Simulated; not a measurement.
## Two runs on YbPd

The cell comes from COD entry 1523885, which wasn't checked; take it as a given geometry.

First run: DFT, PBE, all-electron LAPW, scalar-relativistic.

Command: `dft run input.yaml --threads 1 --pin off --max-ram 3072MiB --backend cpu --events-out ev --progress --plain --runs-dir out` The run took 52 s on 1 thread of AMD EPYC 9R14 (Zen 4) (shared host).

```yaml
crystal:
  lattice:
    - [3.447, 0.0, 0.0]
    - [0.0, 3.447, 0.0]
    - [0.0, 0.0, 3.447]
  atoms:
    - { symbol: Yb, position: [0.5, 0.5, 0.5] }
    - { symbol: Pd, position: [0.0, 0.0, 0.0] }
kpoints:
  mp_grid: { grid: [10, 10, 10] }
scf:
  occupations: { method: fermi_dirac, width: 0.05 }
hamiltonian:
  xc: pbe
  pseudopotentials: { kind: all_electron, lapw: { basis_error: 0.001 } }
output:
  forces: true
  stress: true
relax:
  f_tol: 0.005
  max_steps: 80
  cell: {}
```

Result: converged; relaxed volume 21.517 Å³/atom; 43 SCF iterations in all.

Spin polarisation is left out, and whether a magnetic state lies lower isn't shown here. Semilocal functionals without U also describe localised f shells poorly.

Spin–orbit coupling is left out, though it moves levels of the heavy atoms by tenths of an eV or more.

The input is then changed:

```diff
@@ -8,5 +8,5 @@
     - { symbol: Pd, position: [0.0, 0.0, 0.0] }
 kpoints:
-  mp_grid: { grid: [10, 10, 10] }
+  mp_grid: { grid: [3, 3, 3] }
 scf:
   occupations: { method: fermi_dirac, width: 0.05 }
```

(1) Predict the outcome of the changed run.

## Answers

(1) It converged; energy at zero smearing -119.4 meV/atom from the first run; relaxed volume 21.362 Å³/atom; 42 SCF iterations in all.
